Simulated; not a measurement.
Al2Zn under changes of volume

One of the cells (15.454 Å³/atom); the others are scaled copies at fixed shape and fractional positions:

```
Zn Al
1.0
     2.80131    0.00000    0.00000
    -1.40066    2.42601    0.00000
     0.00000    0.00000    6.82194
Zn Al
1 2
Cartesian
  0.0000 0.0000 0.0000
  1.4007 0.8087 4.5604
  0.0000 1.6173 2.2616
```

The cell comes from a database or a generator and needn't be the stable form of this composition.

| Item | Value |
| --- | --- |
| Program | unnamed code |
| Functional | PBE |
| Potentials or basis | built-in PAW |
| Cutoff | 420 eV (not typed: the program's choice for these potentials) |
| k mesh | 11 × 11 × 4 |
| Occupations | fermi-dirac, width 0.05 eV |
| Spin | no spin polarisation |

```tsv
volume (Å³/atom)	energy over the lowest point (meV/atom)	pressure (GPa)	largest force (eV/Å)
14.527	?	?	?
14.836	28.75	7.8	0.013
15.145	15.94	5.6	0.004
15.454	7.15	3.6	0.005
15.763	1.97	1.8	0.013
16.072	0.00	0.3	0.022
16.381	0.92	-1.2	0.029
```

Problem. What does the run at 14.527 Å³/atom give?

Solution. Energy over the lowest point 46.02 meV/atom; pressure 10.2 GPa; largest force 0.023 eV/Å.

Worked out: A Birch-Murnaghan fit of order 3 (a polynomial in V^(-2/3)) to the other rows has its minimum at 16.12 Å³/atom with B0 = V·E''(V) = 77 GPa and B' = 4.8 at fixed shape and positions, which overstates the stiffness. It gives 46.07 meV/atom at 14.527 Å³/atom, against the run's 46.02, and -dE/dV = 10.2 GPa, against 10.2.

Energies are extrapolated to zero smearing.

Cost: 7 timed runs behind this (PBE single point; inputs of 3 atoms) took 1.2 to 2.4 s of wall time each (median 1.5 s), on 2 threads of Intel Xeon at 2.7 GHz. Launch command: `dft run input.yaml --threads 2 --pin off --max-ram 5120MiB --backend cpu --events-out ev --progress --plain --runs-dir out`. The hosts were shared, so the times are rough. The program was a development build.
